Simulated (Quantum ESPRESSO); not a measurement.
# TaRu (P4/mmm) in Quantum ESPRESSO: convergence with k mesh

Aim: find how far k mesh must go before the results for TaRu settle, at PBE. This setting moves, with any that are tied to it; all else stays.

Everything below comes from runs of Quantum ESPRESSO 7.5. Logs are shortened: lines on timing, memory, paths and dates and some standing lists are left out, and cuts for length are marked.

### Step 1. The structure

Symmetry: P4/mmm, No. 123, tetragonal system. Conventional cell: a = 3.053 Å, b = 3.053 Å, c = 3.389 Å, α = 90.00°, β = 90.00°, γ = 90.00°. Ta (site symmetry 4/mmm) is surrounded by 8 Ru at 2.74 Å and 4 Ta at 3.05 Å. Ru (site symmetry 4/mmm) has 8 Ta at 2.74 Å and 4 Ru at 3.05 Å as nearest neighbours.

### Step 2. With k mesh 1 × 1 × 1

File pw.in:

```
&CONTROL
  calculation = 'scf'
  prefix = 'pwscf'
  outdir = './tmp'
  pseudo_dir = './pseudo'
  tprnfor = .true.
  tstress = .true.
  disk_io = 'nowf'
/
&SYSTEM
  ibrav = 0
  nat = 2
  ntyp = 2
  ecutwfc = 36
  ecutrho = 216
  nbnd = 22
  occupations = 'smearing'
  smearing = 'fd'
  degauss = 0.00999582
/
&ELECTRONS
  conv_thr = 4d-10
  electron_maxstep = 120
  mixing_beta = 0.5
/
ATOMIC_SPECIES
Ta   180.9479 Ta.GGA_PBE-JTH.UPF
Ru   101.0700 Ru.GGA_PBE-JTH.UPF
CELL_PARAMETERS angstrom
   3.0530000000    0.0000000000    0.0000000000
   0.0000000000    3.0530000000    0.0000000000
   0.0000000000    0.0000000000    3.3890000000
ATOMIC_POSITIONS crystal
Ta     0.5000000000    0.5000000000    0.5000000000
Ru     0.0000000000    0.0000000000    0.0000000000
K_POINTS automatic
1 1 1 0 0 0
```

Potentials or basis: JTH 2.0 PBE.

The run is started by

```bash
OMP_NUM_THREADS=1 pw.x -in pw.in > pw.out
```

Wall time 5.1 s (1 thread of Arm Neoverse V2, shared host); peak memory 0.07 GiB.

Results:

- Free energy: -15774.5161 eV
- Pressure: -37.2 GPa
- Band gap on the k mesh: none (metal or under the smearing width)

### Step 3. With k mesh 3 × 3 × 2

pw.in, as its differences from that of step 2:

```diff
@@ -36,2 +36,2 @@
 K_POINTS automatic
-1 1 1 0 0 0
+3 3 2 0 0 0
```

Potentials or basis: JTH 2.0 PBE.

The run is started by

```bash
OMP_NUM_THREADS=1 pw.x -in pw.in > pw.out
```

Wall time 6.2 s (1 thread of Arm Neoverse V2, shared host); peak memory 0.07 GiB.

Results:

* Free energy: -15766.6575 eV
* Pressure: 7.0 GPa
* Band gap on the k mesh: none (metal or under the smearing width)

### Step 4. With k mesh 4 × 4 × 4

pw.in, as its differences from that of step 3:

```diff
@@ -36,2 +36,2 @@
 K_POINTS automatic
-3 3 2 0 0 0
+4 4 4 0 0 0
```

The run is started by

```bash
OMP_NUM_THREADS=1 pw.x -in pw.in > pw.out
```

Wall time 7.8 s (1 thread of Arm Neoverse V2, shared host); peak memory 0.07 GiB.

Results:

- Free energy: -15767.0316 eV
- Pressure: 2.8 GPa
- Band gap on the k mesh: none (metal or under the smearing width)

### Step 5. With k mesh 5 × 5 × 5

pw.in, as its differences from that of step 4:

```diff
@@ -36,2 +36,2 @@
 K_POINTS automatic
-4 4 4 0 0 0
+5 5 5 0 0 0
```

The run is started by

```bash
OMP_NUM_THREADS=1 pw.x -in pw.in > pw.out
```

Wall time 9.3 s (1 thread of Arm Neoverse V2, shared host); peak memory 0.07 GiB.

What came out:

| Item | Value |
| --- | --- |
| Free energy | -15767.0192 eV |
| Pressure | 3.5 GPa |
| Band gap on the k mesh | none (metal or under the smearing width) |

### Step 6. With k mesh 7 × 7 × 6

pw.in, as its differences from that of step 5:

```diff
@@ -36,2 +36,2 @@
 K_POINTS automatic
-5 5 5 0 0 0
+7 7 6 0 0 0
```

Potentials or basis: JTH 2.0 PBE.

The run is started by

```bash
OMP_NUM_THREADS=1 pw.x -in pw.in > pw.out
```

Run time: 13 s. Hardware: 1 thread of Arm Neoverse V2, shared host; peak memory 0.08 GiB.

It converged, with:

```
Free energy            : -15767.0200 eV
Pressure               : 3.2 GPa
Band gap on the k mesh : none (metal or under the smearing width)
```

### Step 7. With k mesh 8 × 8 × 7

pw.in, as its differences from that of step 6:

```diff
@@ -36,2 +36,2 @@
 K_POINTS automatic
-7 7 6 0 0 0
+8 8 7 0 0 0
```

The run is started by

```bash
OMP_NUM_THREADS=1 pw.x -in pw.in > pw.out
```

Run time: 16 s. Hardware: 1 thread of Arm Neoverse V2, shared host; peak memory 0.08 GiB.

The run converged. Its results:

- Free energy: -15767.0081 eV
- Pressure: 3.3 GPa
- Band gap on the k mesh: none (metal or under the smearing width)

### Step 8. With k mesh 9 × 9 × 8

pw.in, as its differences from that of step 7:

```diff
@@ -36,2 +36,2 @@
 K_POINTS automatic
-8 8 7 0 0 0
+9 9 8 0 0 0
```

The run is started by

```bash
OMP_NUM_THREADS=1 pw.x -in pw.in > pw.out
```

Run time: 19 s. Hardware: 1 thread of Arm Neoverse V2, shared host; peak memory 0.09 GiB.

The run converged. Its results:

| Property | Result |
| --- | --- |
| Free energy | -15767.0063 eV |
| Pressure | 3.5 GPa |
| Band gap on the k mesh | none (metal or under the smearing width) |

### Step 9. With k mesh 11 × 11 × 10

pw.in, as its differences from that of step 8:

```diff
@@ -36,2 +36,2 @@
 K_POINTS automatic
-9 9 8 0 0 0
+11 11 10 0 0 0
```

Potentials or basis: JTH 2.0 PBE.

The run is started by

```bash
OMP_NUM_THREADS=1 pw.x -in pw.in > pw.out
```

Run time: 28 s. Hardware: 1 thread of Arm Neoverse V2, shared host; peak memory 0.1 GiB.

The run converged. Its results:

* Free energy: -15767.0036 eV
* Pressure: 3.5 GPa
* Band gap on the k mesh: none (metal or under the smearing width)

### Step 10. With k mesh 13 × 13 × 11

pw.in, as its differences from that of step 9:

```diff
@@ -36,2 +36,2 @@
 K_POINTS automatic
-11 11 10 0 0 0
+13 13 11 0 0 0
```

Potentials or basis: JTH 2.0 PBE.

The run is started by

```bash
OMP_NUM_THREADS=1 pw.x -in pw.in > pw.out
```

pw.out:

```text
This program is part of the open-source Quantum ESPRESSO suite
     for quantum simulation of materials; please cite
         "P. Giannozzi et al., J. Phys.:Condens. Matter 21 395502 (2009);
         "P. Giannozzi et al., J. Phys.:Condens. Matter 29 465901 (2017);
         "P. Giannozzi et al., J. Chem. Phys. 152 154105 (2020);
     in publications or presentations arising from this work. More details at

     file Ta.GGA_PBE-JTH.UPF: wavefunction(s)  5S 6S 5P 6P 5D 0D renormalized
     file Ru.GGA_PBE-JTH.UPF: wavefunction(s)  5S 4P 0P 4D 0D renormalized
     Message from routine setup:
     using ibrav=0 with symmetry is DISCOURAGED, use correct ibrav instead

     G-vector sticks info
     --------------------
     sticks:   dense  smooth     PW     G-vecs:    dense   smooth      PW
     Sum         577     377    121                11429     6225    1165

     Using Slab Decomposition

     bravais-lattice index     =            0
     lattice parameter (alat)  =       5.7693  a.u.
     unit-cell volume          =     213.1679 (a.u.)^3
     number of atoms/cell      =            2
     number of atomic types    =            2
     number of electrons       =        29.00
     number of Kohn-Sham states=           22
     kinetic-energy cutoff     =      36.0000  Ry
     charge density cutoff     =     216.0000  Ry
     scf convergence threshold =      4.0E-10
     mixing beta               =       0.5000
     number of iterations used =            8  plain     mixing
     Exchange-correlation= SLA PW PBX PBC
                           (   1   4   3   4   0   0   0)

     celldm(1)=   5.769334  celldm(2)=   0.000000  celldm(3)=   0.000000
     celldm(4)=   0.000000  celldm(5)=   0.000000  celldm(6)=   0.000000

     crystal axes: (cart. coord. in units of alat)
               a(1) = (   1.000000   0.000000   0.000000 )
               a(2) = (   0.000000   1.000000   0.000000 )
               a(3) = (   0.000000   0.000000   1.110056 )

     reciprocal axes: (cart. coord. in units 2 pi/alat)
               b(1) = (  1.000000  0.000000  0.000000 )
               b(2) = (  0.000000  1.000000  0.000000 )
               b(3) = (  0.000000  0.000000  0.900856 )

     PseudoPot. # 1 for Ta read from file:
     Ta.GGA_PBE-JTH.UPF
     Pseudo is Projector augmented-wave + core cor, Zval = 13.0
     Generated using ATOMPAW code
     Shape of augmentation charge: SINC**2
     Using radial grid of 1120 points,  6 beta functions with:
                l(1) =   0
                l(2) =   0
                l(3) =   1
                l(4) =   1
                l(5) =   2
                l(6) =   2
     Q(r) pseudized with 0 coefficients

     PseudoPot. # 2 for Ru read from file:
     Ru.GGA_PBE-JTH.UPF
     Pseudo is Projector augmented-wave + core cor, Zval = 16.0
     Generated using ATOMPAW code
     Shape of augmentation charge: SINC**2
     Using radial grid of 1080 points,  6 beta functions with:
                l(1) =   0
                l(2) =   0
                l(3) =   1
                l(4) =   1
                l(5) =   2
                l(6) =   2
     Q(r) pseudized with 0 coefficients

     atomic species   valence    mass     pseudopotential
     Ta               13.00   180.94790     Ta( 1.00)
     Ru               16.00   101.07000     Ru( 1.00)

     16 Sym. Ops., with inversion, found

   Cartesian axes

     site n.     atom                  positions (alat units)
         1        Ta     tau(   1) = (   0.5000000   0.5000000   0.5550278  )
         2        Ru     tau(   2) = (   0.0000000   0.0000000   0.0000000  )

     number of k points=   168  Fermi-Dirac smearing, width (Ry)=  0.0100

     Number of k-points >= 100: set verbosity='high' to print them.

     Dense  grid:    11429 G-vectors     FFT dimensions: (  27,  27,  30)

     Smooth grid:     6225 G-vectors     FFT dimensions: (  24,  24,  25)

     Check: negative core charge=   -0.000016

     Initial potential from superposition of free atoms

     starting charge      28.9983, renormalised to      29.0000
     Starting wfcs are   36 randomized atomic wfcs

     Self-consistent Calculation

     iteration #  1     ecut=    36.00 Ry     beta= 0.50
     Davidson diagonalization with overlap
     ethr =  1.00E-02,  avg # of iterations =  3.7

     total energy              =   -1158.71794414 Ry
     estimated scf accuracy    <       0.33019267 Ry
[... 50 lines left out ...]
     iteration #  9     ecut=    36.00 Ry     beta= 0.50
     Davidson diagonalization with overlap
     ethr =  9.62E-12,  avg # of iterations =  2.2

     End of self-consistent calculation

     Number of k-points >= 100: set verbosity='high' to print the bands.

     the Fermi energy is    21.4505 ev

!    total energy              =   -1158.85350331 Ry
     total all-electron energy =     -1158.853503 Ry
     estimated scf accuracy    <          3.1E-10 Ry
     smearing contrib. (-TS)   =      -0.00864552 Ry
     internal energy E=F+TS    =   -1158.84485779 Ry

     The total energy is F=E-TS. E is the sum of the following terms:
     one-electron contribution =     -50.53364203 Ry
     hartree contribution      =      46.81760580 Ry
     xc contribution           =     -47.03357378 Ry
     ewald contribution        =    -257.66523665 Ry
     one-center paw contrib.   =    -850.43001112 Ry

     convergence has been achieved in   9 iterations

     Forces acting on atoms (cartesian axes, Ry/au):

     atom    1 type  1   force =     0.00000000    0.00000000    0.00000000
     atom    2 type  2   force =     0.00000000    0.00000000    0.00000000

     Total force =     0.000000     Total SCF correction =     0.000000

     Computing stress (Cartesian axis) and pressure

          total   stress  (Ry/bohr**3)                   (kbar)     P=       34.28
   0.00022082   0.00000000   0.00000000           32.48        0.00        0.00
   0.00000000   0.00022082   0.00000000            0.00       32.48        0.00
   0.00000000   0.00000000   0.00025741            0.00        0.00       37.87

=------------------------------------------------------------------------------=
   JOB DONE.
=------------------------------------------------------------------------------=
```

Run time: 36 s. Hardware: 1 thread of Arm Neoverse V2, shared host; peak memory 0.11 GiB.

Results:

| Item | Value |
| --- | --- |
| Free energy | -15767.0051 eV |
| Pressure | 3.4 GPa |
| Band gap on the k mesh | none (metal or under the smearing width) |

### Step 11. Result

```csv
k mesh,"energy less the tightest run, at zero smearing (meV/atom)",pressure (GPa),SCF cycles,CPU time (s),peak memory (GiB)
1 × 1 × 1,-3736.88,-37.16,10,5.1,0.07
3 × 3 × 2,171.41,6.98,10,6.2,0.07
4 × 4 × 4,-14.97,2.82,9,7.8,0.07
5 × 5 × 5,-6.55,3.45,11,9.3,0.07
7 × 7 × 6,-10.60,3.18,10,13,0.08
8 × 8 × 7,-2.95,3.35,9,16,0.08
9 × 9 × 8,-0.17,3.46,9,19,0.09
11 × 11 × 10,1.31,3.53,9,28,0.1
13 × 13 × 11,0.00,3.43,9,36,0.11
```

Against the tightest run, the pressure stays within 0.1 GPa from 8 × 8 × 7 on. Not settled before the last step: the energy (to 1 meV/atom). Meshes of other sizes hit other points, so gaps and Fermi surfaces needn't settle smoothly. The tightest run that finished is the yardstick and may itself not be fully converged.

Caveats: the cutoff is low for these files, which shifts pressure and relaxed volume.
